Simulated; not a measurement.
## Cu2O: a vibration from a frozen displacement

The calculation used DFT PBEsol, scalar-relativistic, plane waves, PAW. Settings: plane waves to 420 eV, k-mesh 8×8×8 (Γ-centred), Gaussian smearing 0.05 eV. No spin polarisation. Energies are free energies at this smearing, counted from the undisturbed cell; pressure is positive in compression.

Reference structure (relaxed at this level):

```yaml
crystal:
  lattice:
    - [4.22235, 0.00000, 0.00000]
    - [0.00000, 4.22235, 0.00000]
    - [0.00000, 0.00000, 4.22235]
  atoms:
    - { symbol: Cu, position: [0.25000, 0.25000, 0.25000] }
    - { symbol: Cu, position: [0.25000, 0.75000, 0.75000] }
    - { symbol: Cu, position: [0.75000, 0.75000, 0.25000] }
    - { symbol: Cu, position: [0.75000, 0.25000, 0.75000] }
    - { symbol: O, position: [0.00000, 0.00000, 0.00000] }
    - { symbol: O, position: [0.50000, 0.50000, 0.50000] }
```

Atom 1 (Cu) is moved by x along the Cartesian unit vector (0.000, 0.000, 1.000); the cell and all other atoms stay fixed. The cell's volume is 75.28 Å³; the moved atoms weigh 63.546 u together and the others 222.636 u. Some rows repeat others by symmetry and weren't run.

| x (Å) | ΔE (meV/cell) | total force on the moved atoms along the move (eV/Å) | pressure (GPa) |
| --- | --- | --- | --- |
| -0.2000 | 195.23 | 1.9192 | 1.1030 |
| -0.1667 | 136.33 | 1.6167 | 0.7684 |
| -0.1333 | 87.53 | 1.3038 | 0.4918 |
| -0.1000 | 49.42 | 0.9844 | 0.2766 |
| -0.0667 | 22.04 | 0.6595 | 0.1221 |
| -0.0333 | 5.50 | 0.3302 | 0.0289 |
| 0.0000 | 0.00 | 0.0000 | -0.0022 |
| 0.0333 | 5.50 | -0.3302 | 0.0289 |
| 0.0667 | 22.04 | -0.6595 | 0.1221 |
| 0.1000 | 49.42 | -0.9844 | 0.2766 |
| 0.1333 | 87.53 | -1.3038 | 0.4918 |
| 0.1667 | 136.33 | -1.6167 | 0.7684 |
| 0.2000 | 195.23 | -1.9192 | 1.1030 |

Q: What frequency belongs to this motion?

A: The force constant is k = −dF/dx = 9.916 eV/Å², from the parabola through x = -0.0333, 0 and 0.0333. In every cell the moved atoms swing against the rest, so the mass is μ = m₁m₂/(m₁ + m₂) = 49.436 u, and ν̃ = 521.5 cm⁻¹ × √(|k|/μ) = 234 cm⁻¹. The pattern needn't be a normal mode: ν̃² is then a weighted mean of the squared nonzero frequencies at the zone centre of this cell, taken without macroscopic field, so it lies between the lowest and the highest of them.

Q: How far does the harmonic law reach?

A: At x = -0.200 Å, kx²/2 = 198.32 meV against the computed 195.23 meV (-1.6 %): the well is still close to harmonic there.

Q: The pressure changes with x². What does that say about the frequency under compression?

A: With E = k(V)x²/2, k ∝ V^(−2γ) and x scaling with the cell as V^(1/3), P − P0 = −∂E/∂V = (2γ − 2/3) ΔE/V. At x = 0.0667 Å, V(P − P0) = 75.28 × 0.12423 / 160.2 eV = 58.37 meV and ΔE = 22.04 meV, so γ = 1/3 + V(P − P0)/(2ΔE) = 1.66. This is the Grüneisen parameter of the motion under uniform scaling of the cell: shrinking the cell evenly by 1 % in volume raises the frequency by about 1.66 %.

Cost: 7 runs of about 4.9 core-minutes in all, on Oxide Virtual Turin-like Processor (Zen 5) (shared hosts).

The restoring force weakens only slightly at large displacement. Copper sits at an inversion centre, so cubic terms vanish and the softening begins at quartic order. In the linear O–Cu–O unit the bonds point along a body diagonal, so a move along a cube axis mixes stiff Cu–O stretching with much softer transverse motion. The site's threefold symmetry makes 9.916 eV/Å² the directional average of the on-site stiffness, which hides this anisotropy.

The positive Grüneisen parameter of 1.66 probably reflects the stretching part: shorter Cu–O bonds are stiffer, and this part weighs most in a mean of squared frequencies. It doesn't conflict with the well-known negative thermal expansion of Cu2O at low temperature. That comes from low-frequency transverse copper motions and rotations of the OCu4 tetrahedra, which can soften under compression while the average stiffens. The sign of the thermal expansion therefore can't be read from this value; it needs mode-resolved Grüneisen parameters across the Brillouin zone, weighted by thermal occupation.
